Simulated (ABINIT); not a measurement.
# ZnS (F-43m) in ABINIT: further runs, part 2 of 2

ABINIT 10.8.3 (patched build). Earlier steps stand in the parts before.

## Step 5: Equation of state, PBE+D3

Contents of run.abi:

```
ndtset 7
getwfk -1
scalecart1 3*0.9795861087
scalecart2 3*0.9864848297
scalecart3 3*0.9932883884
scalecart4 3*1.0000000000
scalecart5 3*1.0066227096
scalecart6 3*1.0131594038
scalecart7 3*1.0196128224

pp_dirpath "./"
pseudos "Zn.GGA_PBE-JTH.xml, S.GGA_PBE-JTH.xml"

acell 3.8212050455 3.8212050455 3.8212050455 Angstrom
rprim
     0.0000000000     0.7071067812     0.7071067812
     0.7071067812     0.0000000000     0.7071067812
     0.7071067812     0.7071067812     0.0000000000
ntypat 2
znucl 30 16
natom 2
typat 1 2
xred
     0.7500000000     0.7500000000     0.7500000000
     0.0000000000     0.0000000000     0.0000000000

ecut 20.0
pawecutdg 40.0

kptopt 1
ngkpt 9 9 9
nshiftk 1
shiftk 0.0 0.0 0.0

ixc 11
vdw_xc 6

nband 13
occopt 3
tsmear 0.00183747

nstep 100
tolvrs 1.0e-9

iomode 3
prtwf 1
prtden 0
prteig 0
prtebands 0
enunit 1
```

Potentials or basis: JTH PAW PBE v2.0.

On the command line:

```
$ abinit run.abi > log 2>&1
```

run.abo:

```text
.Version 10.8.3 of ABINIT
 DATASET    1 : space group F-4 3 m (#216); Bravais cF (face-center cubic)
================================================================================
 Values of the parameters that define the memory need for DATASET  1.
     intxc =       0    ionmov =       0      iscf =      17    lmnmax =      18
     lnmax =       6     mgfft =      30  mpssoang =       3    mqgrid =    3001
     natom =       2  nloc_mem =       2    nspden =       1   nspinor =       1
    nsppol =       1      nsym =      24    n1xccc =       1    ntypat =       2
    occopt =       3   xclevel =       2
       mpw =        1083          nfft =       27000          nkpt =          35
 PAW method is used; the additional fine FFT grid is defined by:
   mgfftf=        45    nfftf =     91125
================================================================================
================================================================================
[... 71 lines left out ...]
 DATASET    7 : space group F-4 3 m (#216); Bravais cF (face-center cubic)
================================================================================
 Values of the parameters that define the memory need for DATASET  7.
     intxc =       0    ionmov =       0      iscf =      17    lmnmax =      18
     lnmax =       6     mgfft =      30  mpssoang =       3    mqgrid =    3001
     natom =       2  nloc_mem =       2    nspden =       1   nspinor =       1
    nsppol =       1      nsym =      24    n1xccc =       1    ntypat =       2
    occopt =       3   xclevel =       2
       mpw =        1222          nfft =       27000          nkpt =          35
 PAW method is used; the additional fine FFT grid is defined by:
   mgfftf=        45    nfftf =     91125
================================================================================
================================================================================

--------------------------------------------------------------------------------
------------- Echo of variables that govern the present computation ------------
--------------------------------------------------------------------------------
 -outvars: echo values of preprocessed input variables --------
            acell      7.2210310069E+00  7.2210310069E+00  7.2210310069E+00 Bohr
              amu      6.53900000E+01  3.20660000E+01
             ecut      2.00000000E+01 Hartree
           enunit           1
           getwfk          -1
              ixc          11
           jdtset        1    2    3    4    5    6    7
[... 143 lines left out ...]
 Shapefunction is SIN type: shapef(r)=[sin(pi*r/rshp)/(pi*r/rshp)]**2
 Radius for shape functions =  1.40128485
 Compensation charge density is not taken into account in XC energy/potential

   2.06649828E+02                                ecore*ucvol(ha*bohr**3)
--------------------------------------------------------------------------------

[... 1342 lines left out ...]
-Cartesian components of stress tensor (GPa)         [Pressure= -5.2617E+00 GPa]
- sigma(1 1)=  5.26174050E+00  sigma(3 2)=  0.00000000E+00
- sigma(2 2)=  5.26174050E+00  sigma(3 1)=  0.00000000E+00
- sigma(3 3)=  5.26174050E+00  sigma(2 1)=  0.00000000E+00

== END DATASET(S) ==============================================================
================================================================================

 -outvars: echo values of variables after computation  --------
            acell      7.2210310069E+00  7.2210310069E+00  7.2210310069E+00 Bohr
           etotal1    -7.4713881404E+01
           etotal2    -7.4714477969E+01
           etotal3    -7.4714734130E+01
           etotal4    -7.4714688090E+01
           etotal5    -7.4714367838E+01
           etotal6    -7.4713808904E+01
           etotal7    -7.4713033912E+01
            fcart1     6.7291826832E-30  2.8032714931E-46 -6.7291826832E-30
                      -6.7291826832E-30 -2.8032714931E-46  6.7291826832E-30
            fcart2     1.2528982354E-30 -4.1763274513E-31 -4.1763274513E-31
                      -1.2528982354E-30  4.1763274513E-31  4.1763274513E-31
            fcart3    -6.6363545133E-30 -6.6363545133E-30  1.9909063540E-29
                       6.6363545133E-30  6.6363545133E-30 -1.9909063540E-29
            fcart4    -3.2959069397E-30 -1.6479534698E-30  6.5918138793E-30
                       3.2959069397E-30  1.6479534698E-30 -6.5918138793E-30
            fcart5    -0.0000000000E+00 -9.8226681404E-30 -0.0000000000E+00
                      -0.0000000000E+00  9.8226681404E-30 -0.0000000000E+00
[... 38 lines left out ...]
                       0.0000000000E+00  0.0000000000E+00  0.0000000000E+00
           xangst1     3.9702624986E+00  3.9702624986E+00  3.9702624986E+00
                       0.0000000000E+00  0.0000000000E+00  0.0000000000E+00
           xangst2     3.9982230148E+00  3.9982230148E+00  3.9982230148E+00
                       0.0000000000E+00  0.0000000000E+00  0.0000000000E+00
           xangst3     4.0257978382E+00  4.0257978382E+00  4.0257978382E+00
                       0.0000000000E+00  0.0000000000E+00  0.0000000000E+00
           xangst4     4.0530000000E+00  4.0530000000E+00  4.0530000000E+00
                       0.0000000000E+00  0.0000000000E+00  0.0000000000E+00
           xangst5     4.0798418421E+00  4.0798418421E+00  4.0798418421E+00
                       0.0000000000E+00  0.0000000000E+00  0.0000000000E+00
           xangst6     4.1063350636E+00  4.1063350636E+00  4.1063350636E+00
                       0.0000000000E+00  0.0000000000E+00  0.0000000000E+00
           xangst7     4.1324907692E+00  4.1324907692E+00  4.1324907692E+00
                       0.0000000000E+00  0.0000000000E+00  0.0000000000E+00
             xred      7.5000000000E-01  7.5000000000E-01  7.5000000000E-01
                       0.0000000000E+00  0.0000000000E+00  0.0000000000E+00
 Calculation completed.
```

Results:

| Item | Value |
| --- | --- |
| Equilibrium volume | 19.46 Å³/atom |
| Bulk modulus | 80 GPa |
| Pressure derivative of the bulk modulus | 4.7 |

Energy against volume, from the lowest point:
```
volume (Å³/atom)  energy (meV/atom)
          18.543              11.60
          18.938               3.49
          19.332               0.00
          19.727               0.63
          20.121               4.98
          20.516              12.59
          20.910              23.13
```

Caveat: the cutoff is too short for stress, so the log's stress isn't used; pressures at fixed basis lie under the slope of the energies.

## Step 6: Overview

| level | potentials or basis | V0 of scaled cells (Å³/atom) | B0 (GPa) |
| --- | --- | --- | --- |
| revPBE | JTH PAW PBE v2.0 | 20.69 | 64 |
| revPBE+D3 | JTH PAW PBE v2.0 | 19.19 | 84 |
| LDA-PZ | JTH PAW LDA v2.0 | - | - |
| PBE+D3 | JTH PAW PBE v2.0 | 19.46 | 80 |

Alike in all rows: task equation of state; no spin polarisation; cell as given; k mesh 9 × 9 × 9; cutoff (eV) 544; smearing fermi-dirac 0.05 eV.

Caveats: pressures at fixed basis lie under the slope of the energies; the PAW data sets were made with another functional, which shifts forces and pressure a little (some runs); the minimum lies near or beyond the end of the volumes run (some runs).

Total energies depend on the potentials used, so only differences within one code and one set of settings carry meaning.

## Step 7: Against experiment

Step 2. A measured bulk modulus of ZnS is 76.9 GPa (quoted in “Electronic, vibrational, and thermodynamic properties of ZnS (zincblende and rocksalt structure)”, 2009, arxiv:0911.5022); the calculated 64 GPa misses it by -16.4 %. The fit is for a static lattice scaled at fixed shape and fixed fractional positions.

Step 3. Measured bulk modulus of ZnS: 76.9 GPa (quoted in “Electronic, vibrational, and thermodynamic properties of ZnS (zincblende and rocksalt structure)”, 2009, arxiv:0911.5022). This calculation gives 84 GPa (+8.9 %). The fit is for a static lattice scaled at fixed shape and fixed fractional positions.

Step 5. Against the measured bulk modulus of ZnS, 76.9 GPa (quoted in “Electronic, vibrational, and thermodynamic properties of ZnS (zincblende and rocksalt structure)”, 2009, arxiv:0911.5022), the calculated 80 GPa is off by +3.5 %. The fit is for a static lattice scaled at fixed shape and fixed fractional positions.
